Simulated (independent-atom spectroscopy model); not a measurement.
Simulated survey. Each area is atoms × Dirac-Hartree-Slater cross section × dipole angular factor (unpolarised light) × TPP-2M mean free path, with flat transmission and tabulated elemental binding energies, so there are no chemical shifts. The TPP-2M gap parameter is set to 0, which shortens the paths if the solid is an insulator. Listed are full shells bound by more than 14 eV, with kinetic energy above 150 eV and area above 1 % of the strongest (a doublet is listed only if both partners pass the cuts on binding and kinetic energy, and then whole if its stronger partner passes 1 %); Auger lines and the 2s levels of N, O and F are left out, and shallow levels are bands in real solids. Conditions: photon energy 1253.6 eV, 90° between source and analyser; density 16.72 g/cm³.

**Question.** Which composition gives this spectrum?

```
binding energy (eV)  relative intensity
               20.0                 5.0
               36.0                 1.8
               48.0                11.1
               60.8               100.0
               63.0                 4.6
               63.8                78.3
               95.2                 5.1
              142.6                57.2
              271.0                19.0
              286.0                 8.2
              296.3                98.2
              311.9                64.4
              378.6                 7.2
              495.8                42.6
              577.8                13.9
              691.1                12.7
```

In this model the signal per atom, relative to the largest, is 1.00 for the peak at 142.6, 0.875 for the peak at 60.8.

A. GdIr₃
B. Gd₂Ir
C. GdIr₂
D. Gd₃Ir

**Answer.** C. Assignments: 20.0 Gd 5p, 36.0 Gd 5s, 48.0 Ir 5p3/2, 60.8 Ir 4f7/2, 63.0 Ir 5p1/2, 63.8 Ir 4f5/2, 95.2 Ir 5s, 142.6 Gd 4d, 271.0 Gd 4p3/2, 286.0 Gd 4p1/2, 296.3 Ir 4d5/2, 311.9 Ir 4d3/2, 378.6 Gd 4s, 495.8 Ir 4p3/2, 577.8 Ir 4p1/2, 691.1 Ir 4s. Intensity over signal per atom gives Gd 57.2/1.00 ≈ 57, Ir 100.0/0.875 ≈ 110, in the ratio 1 : 2.
